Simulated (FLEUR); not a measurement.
Input of a FLEUR MaX-R8.1 (patched build s14) run:

The input inp.xml:

```xml
<?xml version="1.0" encoding="UTF-8" standalone="no"?>
<fleurInput fleurInputVersion="0.39">
   <comment>
      ScF3                                                                                                
   </comment>
   <calculationSetup>
      <cutoffs Kmax="5.0" Gmax="25.0" GmaxXC="25.0" numbands="0"/>
      <scfLoop itmax="60" minDistance="0.00001" maxIterBroyd="15" imix="Anderson" alpha="0.05" precondParam="0.0" spinf="2.0"/>
      <coreElectrons ctail="T" frcor="F" kcrel="0" coretail_lmax="0"/>
      <xcFunctional name="pbe" relativisticCorrections="F"/>
      <magnetism jspins="1"/>
      <soc l_soc="F" theta="0.0" phi="0.0" spav="F"/>
      <expertModes spex="0" secvar="F"/>
      <geometryOptimization l_f="F" forcealpha="1.0" forcemix="BFGS" epsdisp="0.00001" epsforce="0.00001"/>
      <ldaU l_linMix="F" mixParam="0.05" spinf="1.0"/>
   </calculationSetup>
   <cell>
      <bzIntegration valenceElectrons="32.0" mode="hist" fermiSmearingEnergy="0.00183747">
         <kPointListSelection listName="default-1"/>
         <!-- k-points included here -->
         <xi:include xmlns:xi="http://www.w3.org/2001/XInclude" href="kpts.xml"> </xi:include>
      </bzIntegration>
      <!-- symmetry operations included here -->
      <xi:include xmlns:xi="http://www.w3.org/2001/XInclude" href="sym.xml"> </xi:include>
      <bulkLattice scale="1.0">
         <bravaisMatrix>
            <row-1>    7.5824315886512705     0.0000000000000000     0.0000000000000000</row-1>
            <row-2>    0.0000000000000000     7.5824315886512705     0.0000000000000000</row-2>
            <row-3>    0.0000000000000000     0.0000000000000000     7.5824315886512705</row-3>
         </bravaisMatrix>
      </bulkLattice>
   </cell>
   <atomSpecies>
      <species name="Scandium (Sc)" element="Sc" atomicNumber="21">
         <mtSphere radius="1.99" gridPoints="659" logIncrement="0.018"/>
         <atomicCutoffs lmax="10" lnonsphr="8"/>
         <electronConfig flipSpins="F">
            <coreConfig>(1s1/2) (2s1/2) (2p1/2) (2p3/2)</coreConfig>
            <valenceConfig>(3s1/2) (3p1/2) (3p3/2) (4s1/2) (3d3/2) (3d5/2)</valenceConfig>
            <stateOccupation state="(3d3/2)" spinUp="0.200000" spinDown="0.200000"/>
            <stateOccupation state="(3d5/2)" spinUp="0.300000" spinDown="0.300000"/>
         </electronConfig>
         <energyParameters s="4" p="4" d="3" f="4"/>
         <lo type="SCLO" l="0" n="3" eDeriv="0"/>
         <lo type="SCLO" l="1" n="3" eDeriv="0"/>
         <lo type="SCLO" l="1" n="3" eDeriv="1"/>
         <lo type="SCLO" l="2" n="3" eDeriv="2"/>
         <lo type="SCLO" l="3" n="4" eDeriv="2"/>
      </species>
      <species name="Fluorine (F)" element="F" atomicNumber="9">
         <mtSphere radius="1.52" gridPoints="503" logIncrement="0.021"/>
         <atomicCutoffs lmax="8" lnonsphr="6"/>
         <electronConfig flipSpins="F">
            <coreConfig>(1s1/2)</coreConfig>
            <valenceConfig>(2s1/2) (2p1/2) (2p3/2)</valenceConfig>
            <stateOccupation state="(2p1/2)" spinUp="0.833333" spinDown="0.833333"/>
            <stateOccupation state="(2p3/2)" spinUp="1.666667" spinDown="1.666667"/>
         </electronConfig>
         <energyParameters s="2" p="2" d="3" f="4"/>
         <lo type="SCLO" l="0" n="2" eDeriv="2"/>
         <lo type="SCLO" l="1" n="2" eDeriv="2"/>
         <lo type="SCLO" l="2" n="3" eDeriv="2"/>
      </species>
   </atomSpecies>
   <atomGroups>
      <atomGroup species="Scandium (Sc)">
         <relPos label="                   1">.0000000000 .0000000000 .0000000000</relPos>
         <force calculate="T" relaxXYZ="TTT"/>
      </atomGroup>
      <atomGroup species="Fluorine (F)">
         <relPos label="                   2">.0000000000 .0000000000 1.000/2.000</relPos>
         <relPos label="                   3">.0000000000 1.000/2.000 .0000000000</relPos>
         <relPos label="                   4">1.000/2.000 .0000000000 .0000000000</relPos>
         <force calculate="T" relaxXYZ="TTT"/>
      </atomGroup>
   </atomGroups>
   <output dos="F" band="F" slice="F">
      <checks vchk="F" cdinf="F"/>
      <bandDOS minEnergy="-.5*Htr" maxEnergy="0.5*Htr" sigma="0.015" storeEVData="T"/>
      <vacuumDOS vacdos="F" integ="F" star="F" nstars="0" locx1="0.0" locy1="0.0" locx2="0.0" locy2="0.0" nstm="0" tworkf="0.0"/>
      <unfoldingBand unfoldBand="F" supercellX="1" supercellY="1" supercellZ="1"/>
      <plotting iplot="0" polar="F">
         <plot TwoD="T" vec1="  1.0  0.0  0.0" vec2="  0.0  1.0  0.0" vec3="  0.0  0.0  1.0" zero="  0.0  0.0  0.0" file="plot"/>
      </plotting>
      <chargeDensitySlicing numkpt="0" minEigenval="0.0" maxEigenval="0.0" nnne="0" pallst="F"/>
      <specialOutput eonly="F"/>
      <magneticCircularDichroism mcd="F" energyLo="-10.0" energyUp="0.0"/>
   </output>
  <!-- We include the file relax.xml here to enable relaxations (see documentation) -->
  <xi:include xmlns:xi="http://www.w3.org/2001/XInclude" href="relax.xml"> <xi:fallback/> </xi:include>
</fleurInput>
```

File crystal.txt:

```
ScF3
&input cartesian=F /
4.0124500000  0.0000000000  0.0000000000
0.0000000000  4.0124500000  0.0000000000
0.0000000000  0.0000000000  4.0124500000
1.8897261246
1.0 1.0 1.0

4
21 0.0000000000  0.0000000000  0.0000000000
9 0.0000000000  0.0000000000  0.5000000000
9 0.0000000000  0.5000000000  0.0000000000
9 0.5000000000  0.0000000000  0.0000000000

&kpt div1=7 div2=7 div3=7 gamma=T /
```

inp.xml (bands)

```
<?xml version="1.0" encoding="UTF-8" standalone="no"?>
<fleurInput fleurInputVersion="0.39">
   <comment>
      ScF3                                                                                                
   </comment>
   <calculationSetup>
      <cutoffs Kmax="5.0" Gmax="25.0" GmaxXC="25.0" numbands="0"/>
      <scfLoop itmax="60" minDistance="0.00001" maxIterBroyd="15" imix="Anderson" alpha="0.05" precondParam="0.0" spinf="2.0"/>
      <coreElectrons ctail="T" frcor="F" kcrel="0" coretail_lmax="0"/>
      <xcFunctional name="pbe" relativisticCorrections="F"/>
      <magnetism jspins="1"/>
      <soc l_soc="F" theta="0.0" phi="0.0" spav="F"/>
      <expertModes spex="0" secvar="F"/>
      <geometryOptimization l_f="F" forcealpha="1.0" forcemix="BFGS" epsdisp="0.00001" epsforce="0.00001"/>
      <ldaU l_linMix="F" mixParam="0.05" spinf="1.0"/>
   </calculationSetup>
   <cell>
      <bzIntegration valenceElectrons="32.0" mode="hist" fermiSmearingEnergy="0.00183747">
         <kPointListSelection listName="path-1"/>
         <!-- k-points included here -->
         <xi:include xmlns:xi="http://www.w3.org/2001/XInclude" href="kpts.xml"> </xi:include>
      </bzIntegration>
      <!-- symmetry operations included here -->
      <xi:include xmlns:xi="http://www.w3.org/2001/XInclude" href="sym.xml"> </xi:include>
      <bulkLattice scale="1.0">
         <bravaisMatrix>
            <row-1>    7.5824315886512705     0.0000000000000000     0.0000000000000000</row-1>
            <row-2>    0.0000000000000000     7.5824315886512705     0.0000000000000000</row-2>
            <row-3>    0.0000000000000000     0.0000000000000000     7.5824315886512705</row-3>
         </bravaisMatrix>
      </bulkLattice>
   </cell>
   <atomSpecies>
      <species name="Scandium (Sc)" element="Sc" atomicNumber="21">
         <mtSphere radius="1.99" gridPoints="659" logIncrement="0.018"/>
         <atomicCutoffs lmax="10" lnonsphr="8"/>
         <electronConfig flipSpins="F">
            <coreConfig>(1s1/2) (2s1/2) (2p1/2) (2p3/2)</coreConfig>
            <valenceConfig>(3s1/2) (3p1/2) (3p3/2) (4s1/2) (3d3/2) (3d5/2)</valenceConfig>
            <stateOccupation state="(3d3/2)" spinUp="0.200000" spinDown="0.200000"/>
            <stateOccupation state="(3d5/2)" spinUp="0.300000" spinDown="0.300000"/>
         </electronConfig>
         <energyParameters s="4" p="4" d="3" f="4"/>
         <lo type="SCLO" l="0" n="3" eDeriv="0"/>
         <lo type="SCLO" l="1" n="3" eDeriv="0"/>
         <lo type="SCLO" l="1" n="3" eDeriv="1"/>
         <lo type="SCLO" l="2" n="3" eDeriv="2"/>
         <lo type="SCLO" l="3" n="4" eDeriv="2"/>
      </species>
      <species name="Fluorine (F)" element="F" atomicNumber="9">
         <mtSphere radius="1.52" gridPoints="503" logIncrement="0.021"/>
         <atomicCutoffs lmax="8" lnonsphr="6"/>
         <electronConfig flipSpins="F">
            <coreConfig>(1s1/2)</coreConfig>
            <valenceConfig>(2s1/2) (2p1/2) (2p3/2)</valenceConfig>
            <stateOccupation state="(2p1/2)" spinUp="0.833333" spinDown="0.833333"/>
            <stateOccupation state="(2p3/2)" spinUp="1.666667" spinDown="1.666667"/>
         </electronConfig>
         <energyParameters s="2" p="2" d="3" f="4"/>
         <lo type="SCLO" l="0" n="2" eDeriv="2"/>
         <lo type="SCLO" l="1" n="2" eDeriv="2"/>
         <lo type="SCLO" l="2" n="3" eDeriv="2"/>
      </species>
   </atomSpecies>
   <atomGroups>
      <atomGroup species="Scandium (Sc)">
         <relPos label="                   1">.0000000000 .0000000000 .0000000000</relPos>
         <force calculate="T" relaxXYZ="TTT"/>
      </atomGroup>
      <atomGroup species="Fluorine (F)">
         <relPos label="                   2">.0000000000 .0000000000 1.000/2.000</relPos>
         <relPos label="                   3">.0000000000 1.000/2.000 .0000000000</relPos>
         <relPos label="                   4">1.000/2.000 .0000000000 .0000000000</relPos>
         <force calculate="T" relaxXYZ="TTT"/>
      </atomGroup>
   </atomGroups>
   <output dos="F" band="T" slice="F">
      <checks vchk="F" cdinf="F"/>
      <bandDOS minEnergy="-.5*Htr" maxEnergy="0.5*Htr" sigma="0.015" storeEVData="T"/>
      <vacuumDOS vacdos="F" integ="F" star="F" nstars="0" locx1="0.0" locy1="0.0" locx2="0.0" locy2="0.0" nstm="0" tworkf="0.0"/>
      <unfoldingBand unfoldBand="F" supercellX="1" supercellY="1" supercellZ="1"/>
      <plotting iplot="0" polar="F">
         <plot TwoD="T" vec1="  1.0  0.0  0.0" vec2="  0.0  1.0  0.0" vec3="  0.0  0.0  1.0" zero="  0.0  0.0  0.0" file="plot"/>
      </plotting>
      <chargeDensitySlicing numkpt="0" minEigenval="0.0" maxEigenval="0.0" nnne="0" pallst="F"/>
      <specialOutput eonly="F"/>
      <magneticCircularDichroism mcd="F" energyLo="-10.0" energyUp="0.0"/>
   </output>
  <!-- We include the file relax.xml here to enable relaxations (see documentation) -->
  <xi:include xmlns:xi="http://www.w3.org/2001/XInclude" href="relax.xml"> <xi:fallback/> </xi:include>
</fleurInput>
```

Potentials or basis: all-electron, FLAPW.

The run is started by

```bash
$ inpgen -f crystal.txt -profile precise
$ # inp.xml edited to the form shown
$ fleur
$ fleur   # second run, on inp.xml (bands)
```

What does it give for the band gap on the k mesh?

6.37 eV, indirect (least direct gap 6.87 eV).

What does it give for the band gap along the path?

6.34 eV, indirect (least direct gap 6.87 eV).

Core levels (eV from the Fermi level):
```tsv
atom	levels
1 Sc	1s1/2 -4387.2, 2s1/2 -465.3, 2p1/2 -382.3, 2p3/2 -377.6
2 F	1s1/2 -651.1
3 F	1s1/2 -651.1
4 F	1s1/2 -651.1
```

Expect the measured gap to be larger: semilocal functionals such as PBE lack the derivative discontinuity.

The PBE band structure behind this (4 atoms in its input) took 1.7 min on one thread of Intel Xeon 6975P-C (Granite Rapids). Command: `inpgen -f crystal.txt -profile precise; fleur; fleur (bands)`. The host was shared, so the time is rough.
